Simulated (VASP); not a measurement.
Na3N:

```
CELL_PARAMETERS angstrom
4.72500 0.00000 0.00000
0.00000 4.72500 0.00000
0.00000 0.00000 4.72500
ATOMIC_POSITIONS crystal
Na 0.00000 0.00000 0.50000
Na 0.00000 0.50000 0.00000
Na 0.50000 0.00000 0.00000
N 0.00000 0.00000 0.00000
```

| Property | Result |
| --- | --- |
| Program | VASP 6.6.1 |
| Task | single point |
| Functional | PBE |
| Potentials or basis | VASP PAW PBE potentials, release 64 (Na_pv, N) |
| Cutoff | 520 eV |
| k mesh | 6 × 6 × 6 |
| Occupations | fermi-dirac, width 0.05 eV |
| Spin | no spin polarisation |

On this cell: pressure 0.3 GPa; largest force zero by symmetry; band gap on the k mesh none (metal or under the smearing width).

The same run follows on a disturbed copy (atoms moved at random, drawn with an rms of 0.05 Å):

```
CELL_PARAMETERS angstrom
4.72500 0.00000 0.00000
0.00000 4.72500 0.00000
0.00000 0.00000 4.72500
ATOMIC_POSITIONS crystal
Na 0.00220 0.98590 0.49722
Na 0.00177 0.49780 0.00988
Na 0.50328 0.00374 0.99177
N 0.01276 0.00538 0.99710
```

Q: What does the disturbed cell give?

A: The energy (extrapolated to zero smearing) moves by +3.2 meV/atom; pressure 0.3 GPa; largest force 0.302 eV/Å; band gap on the k mesh none (metal or under the smearing width).

Forces in eV/Å, atoms in the order of the input:
```
Na   0.031  0.072  0.028
Na   0.032  0.118 -0.058
Na   0.169  0.004  0.010
N   -0.232 -0.193  0.020
```

Timing: of two timed runs behind this (PBE single point; inputs of 4 atoms), the shorter needed 43 s of wall time and the longer 3.3 min, on one MPI rank of Intel Xeon Platinum 8488C (Sapphire Rapids). Launch command: `mpirun -np 1 vasp_std > vasp.out`. The hosts were shared, so the times are rough.
